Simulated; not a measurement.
**YbCu4Ni: Pb on a Ni site**

Level of theory: PBEsol, no spin polarisation, scalar-relativistic; plane waves to 420 eV (PAW set soft_2), k-mesh 3×3×3.

The relaxed host crystal (no gap at this level of theory):

```yaml
crystal:
  lattice:
    - [0.00000, 3.43094, 3.43094]
    - [3.43094, 0.00000, 3.43094]
    - [3.43094, 3.43094, 0.00000]
  atoms:
    - { symbol: Cu, position: [0.62399, 0.12804, 0.62399] }
    - { symbol: Cu, position: [0.62399, 0.62399, 0.12804] }
    - { symbol: Cu, position: [0.62399, 0.62399, 0.62399] }
    - { symbol: Cu, position: [0.12804, 0.62399, 0.62399] }
    - { symbol: Ni, position: [0.25000, 0.25000, 0.25000] }
    - { symbol: Yb, position: [0.00000, 0.00000, 0.00000] }
```

Supercell of 24 atoms, rows of the matrix [[-1,1,1],[-1,1,-1],[-1,-1,1]] times the cell vectors; Pb on a Ni site at (0.250, 0.250, 0.250) in fractions of the cell above. Atoms are relaxed at the host's cell, from a start shaken by 0.05 Å near the defect. The cell loses 1 of its 4 Ni, so this is a heavily doped crystal.

Distances from the Pb atom (Å), by shell of the perfect crystal:

| shell | perfect crystal | relaxed, charge 0 |
| --- | --- | --- |
| 12 Cu | 2.84 | 2.90 |
| 4 Yb | 2.97 | 3.04 |

| charge | gap of the cell on the mesh (eV) |
| --- | --- |
| 0 | 0.00 |

Formation energy of the neutral defect: -0.07 eV, taking atoms from and to the elements' standard states (no corrections for gases), so it belongs to those chemical potentials alone.

A negative value doesn't mean that the atoms enter by themselves: with the elements as reservoirs, compounds of them would form first.

Caveats: 4f shell without a U, which puts 4f levels too near the Fermi level; a metal with Cr, Mn, Fe, Co or Ni was run without spin, and may be magnetic; small supercell, so energies and levels can be off by tenths of an eV; one random start near the defect, so other minima are possible.

Wall times, where recorded: PBEsol single point (24 atoms), 22 s; PBEsol cell relaxation (6 atoms), 32 s; PBEsol relaxation (24 atoms), 5.7 min. They ran on 8 threads of Arm Neoverse N1. Launch command: `dft run input.yaml --threads 8 --pin off --max-ram 14336MiB --backend cpu --events-out ev --progress --plain --runs-dir out`. The times give a sense of scale, and aren't a controlled comparison. The machines were shared with other jobs. The program was a development build.
